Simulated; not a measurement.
Runs of the program on BRh. It takes space group P6_3/mmc (No. 194, hexagonal). The conventional cell has a = 3.377 Å, b = 3.377 Å, c = 4.096 Å, α = 90.00°, β = 90.00°, γ = 120.00°. Around Rh (site symmetry -6m2) lie 6 B at 2.20 Å. B (site symmetry -3m) has 2 B at 2.05 Å and 6 Rh at 2.20 Å as nearest neighbours. The cell comes from a database or a generator and needn't be the stable form of this composition.

```csv
screening (1/Å),share of exact exchange,gap on the mesh (eV),pressure (GPa)
0.2,0.3,none,(d)
0.2,0.05,none,1.8
0.2,0.25,none,-5.4
0.2,0.15,none,(c)
0.3,0.25,none,-4.7
0.2,0.5,none,-14.0
0.2,0.2,none,(b)
0.15,0.25,none,(a)
0.2,0.1,none,0.0
0.4,0.25,none,-3.9
0.6,0.25,none,-2.2
```

Alike in all rows: task single point; level HSE06 form with a typed share of exact exchange; potentials or basis built-in PAW; no spin polarisation; cell as given; k mesh 5 × 5 × 4; cutoff (eV) 420; smearing fermi-dirac 0.05 eV; the mesh is coarse, so values aren't converged.

Fill in the values left out.

(a) -5.6; (b) -3.6; (c) -1.8; (d) -7.1.

Caveats: all runs use coarse meshes; the PAW data sets come from PBE, with cores solved anew for the run's functional, which leaves a small shift of forces and pressure; the thresholds are loose for stress.

A k mesh can miss the band edges, and the runs leave out spin-orbit coupling on Rh.

A gap of «none» marks a metal or a gap under the smearing width.

Run times: 11 timed runs behind this (inputs of 4 atoms) took 15 to 24 s of wall time each (median 20 s), on 2 threads of various Arm Neoverse and Intel Xeon processors. Launch command: `dft run input.yaml --threads 2 --pin off --max-ram 5632MiB --backend cpu --events-out ev --progress --plain --runs-dir out`. The hosts were shared, and the program was a development build.
